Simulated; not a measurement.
# Formation energy of LaRuSi

Level of theory: DFT, PBE, scalar-relativistic, no spin polarisation; plane waves to 420 eV with PAW datasets, 8×8×4 k-mesh, Gaussian smearing of 0.05 eV. The datasets are the program's generated set soft_2.

The chain of runs began from a cell as deposited in COD, expanded in volume.

Symmetry: P4/nmm, No. 129, tetragonal system. The conventional cell has a = 4.253 Å, b = 4.253 Å, c = 7.181 Å, α = 90.00°, β = 90.00°, γ = 90.00°. La (site symmetry 4mm) is surrounded by 4 Ru at 3.11 Å and 5 Si at 3.20 to 3.46 Å. Si (site symmetry 4mm) is surrounded by 4 Ru at 2.44 Å. Ru (site symmetry -4m2) has 4 Si at 2.44 Å as nearest neighbours. (Neighbours are counted to 15 % beyond the shortest distance.)

The elements were computed in their standard states with the same datasets, cutoff and functional. Total energies depend on the potentials used, so only differences within one code and one set of settings carry meaning.

Energy of the relaxed cell (6 atoms, smearing extrapolated to zero): -25533.888 eV. Elements, in eV/atom: La -6250.096, Si -635.810, Ru -5878.688.

Q: What is the formation energy?

A: [-25533.888 − (2 × -6250.096 + 2 × -635.810 + 2 × -5878.688)] / 6 = -0.78 eV/atom, or -76 kJ per mole of atoms.

The value is for 0 K, without zero-point energy. A negative value shows stability against the elements alone, not against other compounds or structures.

Spin–orbit coupling, which matters for such heavy elements, is left out.

Cost: the PBE single point behind this (6 atoms in its input) took 33 s of wall time on 4 threads of Arm Neoverse V1, with a peak memory of 0.85 GiB. The command was `dft run input.yaml --threads 4 --pin off --max-ram 8192MiB --backend cpu --events-out ev --progress --plain --runs-dir out`. The host was shared with other jobs. The program was a development build.
